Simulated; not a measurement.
# Property card for CuAsSe2

Level of theory: DFT PBE, scalar-relativistic, plane waves, PAW.

Plane waves to 420 eV, a k mesh through Γ of 9×9×9 on the computed 4-atom cell and Gaussian smearing (0.02 eV); no spin polarisation.

The structure is relaxed at this level of theory with its symmetry kept. Whether it is the stable form of this composition wasn't checked.

```cif
data_structure
_symmetry_space_group_name_H-M 'R3m:H'
_symmetry_Int_Tables_number 160
_cell_length_a 4.3915
_cell_length_b 4.3915
_cell_length_c 17.6214
_cell_angle_alpha 90.000
_cell_angle_beta 90.000
_cell_angle_gamma 120.000
_cell_volume 294.31
loop_
_atom_site_label
_atom_site_type_symbol
_atom_site_symmetry_multiplicity
_atom_site_Wyckoff_symbol
_atom_site_fract_x
_atom_site_fract_y
_atom_site_fract_z
_atom_site_occupancy
Cu1 Cu 3 a 0.33333 0.66667 0.15951 1
As1 As 3 a 0.66667 0.33333 0.32860 1
Se1 Se 3 a 0.00000 0.00000 0.13160 1
Se2 Se 3 a 0.33333 0.66667 0.29796 1
```

Problem. Formation energy from the elements' standard states (uncorrected)?

Solution. -0.028 eV/atom.

Problem. Kohn–Sham band gap?

Solution. 0.33 eV.

Problem. Löwdin character of the top 1 eV of the valence band?

Solution. Cu 3d 43 %, Se 4p 42 %, As 4p 8 %.

Problem. Löwdin character of the lowest 1 eV of the conduction band?

Solution. As 4p 45 %, Se 4p 35 %, unprojected 7 %.

Problem. Bader charges (e)?

Solution. Cu (1 in the cell) 0.38, As (1 in the cell) 0.47, Se (1 in the cell) -0.49, Se (1 in the cell) -0.36.

A ferromagnetic start lost its moments in a first run, so spin was left out; other magnetic orders weren't tried.

Timing: 4 timed runs behind this took 5.4 s to 2 min of wall time each, on one thread (processor not recorded). Of these: PBE single point, 2 min. Launch command of the longest: `dft run input.yaml --threads 1 --pin off --max-ram 2560MiB --backend cpu --events-out ev --progress --plain --runs-dir out`. The program was a development build.
